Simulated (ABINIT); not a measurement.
# InRh (Pm-3m) in ABINIT: reference runs

Aim: a first look at InRh with PBE, on the cell as given and on a disturbed one.

Program: ABINIT 10.8.3 (patched build). These are calculated values, not measurements. Logs are shortened: lines on timing, memory, paths and dates and some standing lists are left out, and cuts for length are marked. The log counts tension as positive stress, the text compression.

**1. The crystal as given**

It takes space group Pm-3m (No. 221, cubic). The conventional cell has a = 3.196 Å, b = 3.196 Å, c = 3.196 Å, α = 90.00°, β = 90.00°, γ = 90.00°. In (site symmetry m-3m) has 8 Rh at 2.77 Å as nearest neighbours. Rh (site symmetry m-3m) has 8 In at 2.77 Å as nearest neighbours.

**2. Single point, PBE**

File run.abi:

```
# Pseudopotentials
pp_dirpath "./"
pseudos "In.GGA_PBE-JTH.xml, Rh.GGA_PBE-JTH.xml"

# Structure
structure "poscar:POSCAR"
natom 2

# Plane-wave basis
ecut 22.0
pawecutdg 44.0

# k points
kptopt 1
ngkpt 8 8 8
nshiftk 1
shiftk 0.0 0.0 0.0

# Exchange and correlation
ixc 11

# Bands and occupations
nband 19
occopt 3
tsmear 0.05 eV

# SCF cycle
nstep 100
tolvrs 1.0e-9

# Output
iomode 3
prtwf 0
prtden 0
prteig 0
prtebands 0
```

File POSCAR:

```
InRh
1.0
    3.1960000000      0.0000000000      0.0000000000
    0.0000000000      3.1960000000      0.0000000000
    0.0000000000      0.0000000000      3.1960000000
In Rh
1 1
Direct
    0.5000000000      0.5000000000      0.5000000000  In
    0.0000000000      0.0000000000      0.0000000000  Rh
```

Potentials or basis: JTH PAW PBE v2.0.

On the command line:

```sh
$ abinit run.abi > log 2>&1
```

run.abo:

```text
.Version 10.8.3 of ABINIT
 Symmetries : space group Pm -3 m (#221); Bravais cP (primitive cubic)
================================================================================
 Values of the parameters that define the memory need of the present run
     intxc =       0    ionmov =       0      iscf =      17    lmnmax =      18
     lnmax =       6     mgfft =      27  mpssoang =       3    mqgrid =    3001
     natom =       2  nloc_mem =       2    nspden =       1   nspinor =       1
    nsppol =       1      nsym =      48    n1xccc =       1    ntypat =       2
    occopt =       3   xclevel =       2
       mpw =        1103          nfft =       19683          nkpt =          35
 PAW method is used; the additional fine FFT grid is defined by:
   mgfftf=        40    nfftf =     64000
================================================================================
================================================================================

--------------------------------------------------------------------------------
------------- Echo of variables that govern the present computation ------------
--------------------------------------------------------------------------------
 -outvars: echo values of preprocessed input variables --------
            acell      1.0000000000E+00  1.0000000000E+00  1.0000000000E+00 Bohr
              amu      1.14820000E+02  1.02905500E+02
             ecut      2.20000000E+01 Hartree
              ixc          11
         kptrlatt        8    0    0      0    8    0      0    0    8
          kptrlen      4.83165176E+01
            natom           2
            nband          19
            ngfft          27      27      27
          ngfftdg          40      40      40
             nkpt          35
            nstep         100
             nsym          48
           ntypat           2
           occopt           3
        pawecutdg      4.40000000E+01 Hartree
         pawxcdev           0
           prtden           0
        prtebands           0
           prteig           0
            prtwf           0
            rprim      6.0395646984E+00  0.0000000000E+00  0.0000000000E+00
                       0.0000000000E+00  6.0395646984E+00  0.0000000000E+00
                       0.0000000000E+00  0.0000000000E+00  6.0395646984E+00
          spgroup         221
           tolvrs      1.00000000E-09
           tsmear      1.83746611E-03 Hartree
            typat      1  2
           useylm           1
           xangst      1.5980000000E+00  1.5980000000E+00  1.5980000000E+00
                       0.0000000000E+00  0.0000000000E+00  0.0000000000E+00
            xcart      3.0197823492E+00  3.0197823492E+00  3.0197823492E+00
                       0.0000000000E+00  0.0000000000E+00  0.0000000000E+00
             xred      5.0000000000E-01  5.0000000000E-01  5.0000000000E-01
                       0.0000000000E+00  0.0000000000E+00  0.0000000000E+00
            znucl       49.00000   45.00000

================================================================================

 chkinp: Checking input parameters for consistency.

[... 138 lines left out ...]
    2     -0.00000000000000    -0.00000000000000    -0.00000000000000
 frms,max,avg= 0.0000000E+00 0.0000000E+00   0.000E+00  0.000E+00  0.000E+00 h/b

 cartesian forces (eV/Angstrom) at end:
    1     -0.00000000000000    -0.00000000000000    -0.00000000000000
    2     -0.00000000000000    -0.00000000000000    -0.00000000000000
 frms,max,avg= 0.0000000E+00 0.0000000E+00   0.000E+00  0.000E+00  0.000E+00 e/A
 length scales=  1.000000000000  1.000000000000  1.000000000000 bohr
              =  0.529177210544  0.529177210544  0.529177210544 angstroms
 Fermi (or HOMO) energy (hartree) =   0.44864   Average Vxc (hartree)=  -0.45905
 Eigenvalues (hartree) for nkpt=  35  k points:
 kpt#   1, nband= 19, wtk=  0.00195, kpt=  0.0000  0.0000  0.0000 (reduced coord)
  -2.42565   -1.24683   -1.24683   -1.24683   -0.10466   -0.10466   -0.08618   -0.08618
  -0.08618    0.06344    0.32347    0.32347    0.40274    0.40274    0.40274    0.61655
   0.61655    0.61655    0.85193
      occupation numbers for kpt#   1
   2.00000    2.00000    2.00000    2.00000    2.00000    2.00000    2.00000    2.00000
   2.00000    2.00000    2.00000    2.00000    2.00000    2.00000    2.00000    0.00000
   0.00000    0.00000    0.00000
 prteigrs : prtvol=0 or 1, do not print more k-points.

--- !EnergyTerms
iteration_state     : {dtset: 1, }
comment             : Components of total free energy in Hartree
kinetic             :  2.92968946826074E+01
hartree             :  3.77870339960229E+01
xc                  : -1.27334428827252E+01
Ewald energy        : -1.36925260920902E+02
psp_core            :  6.49102405371662E+00
local_psp           : -1.25202083745153E+02
PAW spherical_terms :  3.17990880374440E+01
internal            : -1.69486746778989E+02
'-kT*entropy'       : -3.87296620577241E-04
total_energy        : -1.69487134075610E+02
total_energy_eV     : -4.61197986905579E+03
...

--- !EnergyTermsDC
iteration_state     : {dtset: 1, }
comment             : '"Double-counting" decomposition of free energy'
band_energy         : -9.34946845640515E+00
Ewald energy        : -1.36925260920902E+02
psp_core            :  6.49102405371662E+00
xc_dc               : -3.90411085657675E+01
PAW spherical_terms :  9.33806776551498E+00
internal            : -1.69486746123843E+02
'-kT*entropy'       : -3.87296620577241E-04
total_energy_dc     : -1.69487133420463E+02
total_energy_dc_eV  : -4.61197985122835E+03
...

--- !EnergyTermsWithPAWCore
iteration_state     : {dtset: 1, }
comment             : 'Components of total free energy, including PAW core contributions'
Total energy        : -1.06661330041226E+04
Total energy DC     : -1.06661330034674E+04
Total energy (eV)   : -2.90240264926185E+05
Total energy DC (eV): -2.90240264908358E+05
...

 Cartesian components of stress tensor (hartree/bohr^3)
  sigma(1 1)= -2.11320888E-04  sigma(3 2)=  0.00000000E+00
  sigma(2 2)= -2.11320888E-04  sigma(3 1)=  0.00000000E+00
  sigma(3 3)= -2.11320888E-04  sigma(2 1)=  0.00000000E+00

-Cartesian components of stress tensor (GPa)         [Pressure=  6.2173E+00 GPa]
- sigma(1 1)= -6.21727519E+00  sigma(3 2)=  0.00000000E+00
- sigma(2 2)= -6.21727519E+00  sigma(3 1)=  0.00000000E+00
- sigma(3 3)= -6.21727519E+00  sigma(2 1)=  0.00000000E+00

== END DATASET(S) ==============================================================
================================================================================

 -outvars: echo values of variables after computation  --------
            acell      1.0000000000E+00  1.0000000000E+00  1.0000000000E+00 Bohr
           etotal     -1.6948713342E+02
            fcart     -0.0000000000E+00 -0.0000000000E+00 -0.0000000000E+00
                      -0.0000000000E+00 -0.0000000000E+00 -0.0000000000E+00
            rprim      6.0395646984E+00  0.0000000000E+00  0.0000000000E+00
                       0.0000000000E+00  6.0395646984E+00  0.0000000000E+00
                       0.0000000000E+00  0.0000000000E+00  6.0395646984E+00
           strten     -2.1132088844E-04 -2.1132088844E-04 -2.1132088844E-04
                       0.0000000000E+00  0.0000000000E+00  0.0000000000E+00
           xangst      1.5980000000E+00  1.5980000000E+00  1.5980000000E+00
                       0.0000000000E+00  0.0000000000E+00  0.0000000000E+00
             xred      5.0000000000E-01  5.0000000000E-01  5.0000000000E-01
                       0.0000000000E+00  0.0000000000E+00  0.0000000000E+00
 Calculation completed.
```

It took 23 s on 1 thread of Arm Neoverse V1, shared host; peak memory 0.12 GiB.

What came out:

| Property | Result |
| --- | --- |
| Free energy | -4611.9799 eV |
| Pressure | 6.2 GPa |
| Band gap on the k mesh | none (metal or under the smearing width) |
| Valence electrons inside the program's atomic spheres | In 11.33; Rh 14.97 |

Levels at points of the mesh, in eV from the Fermi level:
```csv
k point,band 12,band 13,band 14,band 15,band 16,band 17,band 18,band 19
"(0.00, 0.00, 0.00)",-3.41,-1.25,-1.25,-1.25,4.57,4.57,4.57,10.97
"(0.50, 0.00, 0.00)",-3.42,-2.65,-2.65,-1.37,0.03,10.13,10.77,11.48
"(0.50, 0.50, 0.00)",-2.37,-2.37,-1.81,-1.81,-0.54,2.91,3.64,9.98
"(0.50, 0.50, 0.50)",-4.81,-0.48,-0.48,0.27,4.29,4.29,4.29,5.66
```

**3. Single point, PBE**

File run.py:

```python
import json, os
import numpy as np
from ase.units import GPa
from ase.calculators.abinit import Abinit, AbinitProfile
from ase.io import read

atoms = read('POSCAR')

profile = AbinitProfile(command='abinit', pp_paths=[os.path.abspath('pseudos')])
params = dict(
    pps='pawxml', xc='PBE',
    ecut=598.6505,
    pawecutdg=1197.301,
    kptopt=1,
    ngkpt=[8, 8, 8],
    nshiftk=1,
    shiftk=[0.0, 0.0, 0.0],
    ixc=11,
    nband=19,
    occopt=3,
    tsmear=0.05,
    nstep=100,
    tolvrs=1e-09,
    prtwf=0,
    prtden=0,
)

atoms.calc = Abinit(profile=profile, directory='run', **params)
energy = atoms.get_potential_energy()
forces = atoms.get_forces()
stress = atoms.get_stress()
print(f'energy {energy:.6f} eV')
print('forces (eV/A)')
print(np.round(forces, 5))
print('stress (GPa, Voigt, tension positive)', np.round(stress / GPa, 4))
json.dump(dict(energy=energy, forces=forces.tolist(), stress=stress.tolist(), cell=atoms.cell.tolist(), frac=atoms.get_scaled_positions(wrap=False).tolist()), open('results.json', 'w'))
```

File POSCAR:

```
InRh
1.0
    3.1960000000      0.0000000000      0.0000000000
    0.0000000000      3.1960000000      0.0000000000
    0.0000000000      0.0000000000      3.1960000000
In Rh
1 1
Direct
    0.5000000000      0.5000000000      0.5000000000
    0.0000000000      0.0000000000      0.0000000000
```

Potentials or basis: JTH PAW PBE v2.0.

On the command line:

```sh
$ python run.py
```

It took 25 s on 1 thread of Arm Neoverse V1, shared host; peak memory 0.11 GiB.

The run converged. Its results:

```
Free energy                                           : -4611.9799 eV
Pressure                                              : 6.2 GPa
Band gap on the k mesh                                : none (metal or under the smearing width)
Valence electrons inside the program's atomic spheres : In 11.33; Rh 14.97
```

Levels at points of the mesh, in eV from the Fermi level:
```tsv
k point	band 13	band 14	band 15	band 16	band 17	band 18
(0.00, 0.00, 0.00)	-1.25	-1.25	-1.25	4.57	4.57	4.57
(0.50, 0.00, 0.00)	-2.65	-2.65	-1.37	0.03	10.13	10.77
(0.50, 0.50, 0.00)	-2.37	-1.81	-1.81	-0.54	2.91	3.64
(0.50, 0.50, 0.50)	-0.48	-0.48	0.27	4.29	4.29	4.29
```

**4. Single point, PBE (atoms moved at random, drawn with an rms of 0.05 Å)**

Changes to run.abi since step 2:

```diff
@@ -5,7 +5,20 @@
 # Structure
-structure "poscar:POSCAR"
+acell 6.0395646943 6.0395646943 6.0395646943
+rprim
+     1.0000000000     0.0000000000     0.0000000000
+     0.0000000000     1.0000000000     0.0000000000
+     0.0000000000     0.0000000000     1.0000000000
+ntypat 2
+znucl 49 45
 natom 2
+typat 1 2
+xred
+     0.4790100000     0.4943350000     0.4848210000
+    -0.0032890000    -0.0131510000    -0.0054420000
+chkprim 0
+chksymtnons 0
+tolsym 1.0e-6
 
 # Plane-wave basis
-ecut 22.0
+ecut 598.650497 eV
 pawecutdg 44.0
@@ -36 +49,2 @@
 prtebands 0
+enunit 2
```

On the command line:

```sh
$ abinit run.abi > log 2>&1
```

Run time: 2.6 min. Hardware: 1 thread of Arm Neoverse V1, shared host; peak memory 0.25 GiB.

Results (log left out):

```yaml
Free_energy: -4611.9636 eV
Pressure: 6.5 GPa
Largest_force: 0.453 eV/Å
Band_gap_on_the_k_mesh: none (metal or under the smearing width)
Valence_electrons_inside_the_program's_atomic_spheres: In 11.32; Rh 14.97
```

Forces on the atoms (eV/Å):
```
In   0.373 -0.158  0.204
Rh  -0.373  0.158 -0.204
```

Stress tensor (GPa, compression positive):
```
 6.38 -0.20  0.25
-0.20  6.63 -0.11
 0.25 -0.11  6.56
```

Levels at points of the mesh, in eV from the Fermi level:
```
           k point  band 11  band 12  band 13  band 14  band 15  band 16  band 17  band 18  band 19
(0.00, 0.00, 0.00)    -3.41    -3.41    -1.25    -1.25    -1.25     4.58     4.58     4.59    10.96
(0.50, 0.00, 0.00)    -6.19    -3.42    -2.65    -2.65    -1.37     0.03    10.08    10.70    10.78
(0.00, 0.50, 0.00)    -6.20    -3.42    -2.65    -2.64    -1.36     0.02    10.00    10.68    10.88
(0.50, 0.50, 0.00)    -3.04    -2.37    -2.34    -1.81    -1.81    -0.54     2.91     3.63     9.99
(0.00, 0.00, 0.50)    -6.20    -3.42    -2.65    -2.64    -1.36     0.03    10.01    10.70    10.84
(0.50, 0.00, 0.50)    -3.05    -2.37    -2.34    -1.81    -1.81    -0.54     2.91     3.63    10.00
(0.00, 0.50, 0.50)    -3.03    -2.38    -2.37    -1.80    -1.80    -0.54     2.91     3.64    10.00
(0.50, 0.50, 0.50)    -4.81    -4.81    -0.48    -0.48     0.27     4.23     4.26     4.29     5.69
```
